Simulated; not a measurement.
The cell is COD entry 9008622, as deposited and not checked against the literature; nothing was relaxed.

CsH: DFT, PBE, all-electron LAPW, scalar-relativistic.

```yaml
crystal:
  lattice:
    - [0.0, 3.188, 3.188]
    - [3.188, 0.0, 3.188]
    - [3.188, 3.188, 0.0]
  atoms:
    - { symbol: Cs, position: [0.0, 0.0, 0.0] }
    - { symbol: H, position: [0.5, 0.5, 0.5] }
kpoints:
  mp_grid: { grid: [8, 8, 8] }
  band_path:
    path:
      - [0.0, 0.0, 0.0]
      - [0.5, 0.0, 0.5]
      - [0.625, 0.25, 0.625]
      - [0.375, 0.375, 0.75]
      - [0.0, 0.0, 0.0]
      - [0.5, 0.5, 0.5]
      - [0.5, 0.25, 0.75]
      - [0.5, 0.0, 0.5]
    npoints: 8
scf:
  occupations: { method: fermi_dirac, width: 0.02 }
hamiltonian:
  xc: pbe
  pseudopotentials: { kind: all_electron, lapw: { basis_error: 0.0005 } }
output:
  forces: true
  stress: true
  eigenvalues: true
  populations: true
  dos: { projected: true, de: 0.2, e_range: [-14, 8] }
```

Output:

```
Cs: projections on atomic orbitals take those of the free atom 1s2 2s2 2p6 3s2 3p6 3d10 4s2 4p6 4d10 5s2 5p6 6s1, of charge +0.00 (hamiltonian.pseudopotentials.projection_atoms)
H: projections on atomic orbitals take those of the free atom 1s1, of charge +0.00 (hamiltonian.pseudopotentials.projection_atoms)
LAPW: plane waves up to 5.360 Å⁻¹, error target 5.0e-4 eV per atom; small_component_spin mean_spin; H in spheres of 1.293 Å, 1 of its electrons in bands, Dirac shells []; Cs in spheres of 1.895 Å, 25 of its electrons in bands, Dirac shells []
Engine: dft
Pseudopotentials: kind: all_electron
Pseudopotential: Cs, LAPW, valence charge 25, Koelling and Harmon's equation, gaussian nucleus
Pseudopotential: H, LAPW, valence charge 1, Koelling and Harmon's equation, gaussian nucleus
Functional definition: PBE
  parameter kappa = 0.804
  parameter beta = 0.06672455060314922
  exchange = pbe_x(kappa = kappa, mu = beta*pi^2/3)
  correlation = pbe_c(beta = beta)
Crystal: 2 atoms, lattice volume = 64.801 Å³
Basis set: ecut = 109.45352573481759 eV, 169 PW (Γ), exchange–correlation at level 2
Bands: 17, of which v1, the nominal top of the filled ones, is band 13 counted from 1 (12 counted from 0)
Symmetry: 48 space group operations
Space group: Fm-3m (ITA 225), of the structure as read, at distance tolerance 4.0e-5 Å
k-points: 29 of 512
Non-local potential: Cs, projectors of the file, none
Non-local potential: H, projectors of the file, none
Initial density: superposition of atomic densities (chi_scale 0.1, normalization cell, long waves kept (reshape's long-wave potential 0.00 eV rms))
Initial wavefunctions: plane waves of lowest kinetic energy (no species holds an atomic orbital)
Functional: x = pbe(κ = 0.804, μ = 0.2195149727645171), c = pbe(β = 0.06672455060314922)
iter 1 solved again at ethr=4.10e-3 eV; its pass at ethr=1.00e-1 eV (dr2=1.07e0 eV) is discarded
SCF iter   1: F=—  HF=-211902.583007 eV  |F-HF|=—  |Δ(HF+E_count)|=         —  Δρ=2.61e-2  dr2=1.07e0  ethr=4.10e-3  ⟨swp⟩=2.0  Hψ=3119  notcnv=0
preconditioner: auto → none  [insulator: Δε(μ)=4.066 eV  Ē_g=11.328 eV  σ=0.020 eV  W_gap=1.00  n_scr=14 (ndim 8)  ℏωp=13.0 eV  f_vac=0.000  D(μ)=0.00/eV (n_scr^D=0)  ε∞_Penn≈2.3]
iter 2 solved again at ethr=2.15e-4 eV; its pass at ethr=4.10e-3 eV (dr2=5.59e-2 eV) is discarded
SCF iter   2: F=—  HF=-211901.728439 eV  |F-HF|=—  |Δ(HF+E_count)|=   8.55e-1  Δρ=5.85e-3  dr2=5.58e-2  ethr=2.15e-4  ⟨swp⟩=2.1  Hψ=2691  notcnv=0
SCF iter   3: F=—  HF=-211901.736888 eV  |F-HF|=—  |Δ(HF+E_count)|=         —  Δρ=1.73e-3  dr2=4.53e-3  ethr=2.15e-4  ⟨swp⟩=3.0  Hψ=1775  notcnv=0
the basis was enlarged: its passes take 872.1 KiB over the memory plan, 1 of 1 planned eigensolver slots
SCF iter   4: F=—  HF=-211901.743752 eV  |F-HF|=—  |Δ(HF+E_count)|=   6.86e-3  Δρ=3.79e-4  dr2=2.13e-4  ethr=1.74e-5  ⟨swp⟩=3.0  Hψ=1837  notcnv=0
SCF iter   5: F=—  HF=-211901.744054 eV  |F-HF|=—  |Δ(HF+E_count)|=   3.02e-4  Δρ=5.31e-5  dr2=3.85e-6  ethr=8.19e-7  ⟨swp⟩=3.0  Hψ=1777  notcnv=0
SCF iter   6: F=-211901.744064 eV  HF=-211901.744064 eV  |F-HF|=3.38e-7  |Δ(HF+E_count)|=   9.27e-6  Δρ=7.89e-6  dr2=6.98e-8  ethr=1.48e-8  ⟨swp⟩=3.0  Hψ=1683  notcnv=0
SCF 1 converged in 6 iterations: F = -211901.744064 eV  dr2 = 6.98e-8
NSCF: frozen V_eff on 57 k-points
SCF converged after 6 iterations
Free energy (F): -211901.744064 eV
Harris-Foulkes:  -211901.744064 eV  (|F-HF|=3.38e-7)
Internal energy: -211901.744064 eV  (E = F + TS)
E sigma→0 (E₀):  -211901.744064 eV
Fermi energy:    6.375272 eV
--- Per-component energies (eV) ---
  E_band       = -1577.114208
  E_kinetic    = 225266.567056
  E_xc         = -5250.810860
  E_electrostatic = -431917.500260  (all electrons and nuclei)
  E_smearing   = -0.000000  (= −TS)
  E_closure    = 0.000000  (closes the sum)
  E_atoms      = -211897.201412  (free atoms, spherical and without spin; not in F)
  Σ components = -211901.744064   (vs F -211901.744064, Δ=0.00e0)
  Basis errors (estimates in eV, not in F): energy 1.7e-4 per atom: plane waves 1.5e-4 (7.6e-5 summed), levels above the bands 6.4e-114, relativity 1.4e-9, radial functions 1.6e-5, core shells 6.4e-7; eigenvalues (radial functions only) 9.1e-5; not estimated: angular momenta, meshes, grids; target (lapw.basis_error) 5.0e-4; muffin-tin radii H 1.293 Å, Cs 1.895 Å
--- Forces (eV/Å), atoms counted from 1 ---
  atom   1  Cs     0.00000000     0.00000000    -0.00000000
  atom   2  H      0.00000000    -0.00000000     0.00000000
  max |Σ_I F_I| component: 2.10e-31 eV/Å
--- Stress (GPa, compression-positive) ---
        0.263414       0.000000      -0.000000
        0.000000       0.263414       0.000000
       -0.000000       0.000000       0.263414
  P = ⅓ Tr σ = 0.2634 GPa (2.634 kbar)
--- Band table (eV; the first three rows and the last of 29) ---
  k-point 0: bands = ["-150.0451", "-150.0451", "-150.0451", "-63.5715", "-63.5715", "-63.5715", "-63.5674", "-63.5674", "-16.2023", "-2.6681", "-2.6681", "-2.6681", "3.5214", "10.4506", "10.4506", "10.4506", "11.1032"]
  k-point 1: bands = ["-150.0451", "-150.0451", "-150.0451", "-63.5715", "-63.5715", "-63.5715", "-63.5674", "-63.5674", "-16.1912", "-2.8067", "-2.6819", "-2.6819", "3.7554", "9.9425", "10.5590", "10.5590", "10.9253"]
  k-point 2: bands = ["-150.0451", "-150.0451", "-150.0451", "-63.5715", "-63.5715", "-63.5715", "-63.5674", "-63.5674", "-16.1641", "-3.1129", "-2.7147", "-2.7147", "4.3168", "8.8626", "10.4791", "10.4791", "11.1165"]
  k-point 28: bands = ["-150.0451", "-150.0451", "-150.0451", "-63.5715", "-63.5715", "-63.5715", "-63.5674", "-63.5674", "-16.1004", "-3.1633", "-3.1633", "-2.9798", "4.4964", "9.4544", "9.4544", "10.4350", "13.5321"]
--- Löwdin populations: 2 sites ---
  site symbol       q [e]
     0     Cs     54.2900
     1      H      1.6376
  spilling = 0.001294 (of n_electrons = 56.000000)
```

populations.tsv:

```
# site	symbol	l	j	q
# orbitals = lowdin
# n_electrons = 56.000000
# spilling = 0.001294
# projection_atom_Cs: 1s2 2s2 2p6 3s2 3p6 3d10 4s2 4p6 4d10 5s2 5p6 6s1
# projection_atom_H: 1s1
0	Cs	0_1S	-	2.000000
0	Cs	0_2S	-	1.999986
0	Cs	0_3S	-	1.999804
0	Cs	0_4S	-	1.997760
0	Cs	0_5S	-	1.961941
0	Cs	0_6S	-	0.353384
0	Cs	1_2P	-	6.000000
0	Cs	1_3P	-	5.999998
0	Cs	1_4P	-	5.999859
0	Cs	1_5P	-	5.977253
0	Cs	2_3D	-	10.000000
0	Cs	2_4D	-	9.999972
1	H	0_1S	-	1.637555
```

Run time: the run behind this (2 atoms in its input) took 8.3 s of wall time on one thread (processor not recorded). The program was a development build.
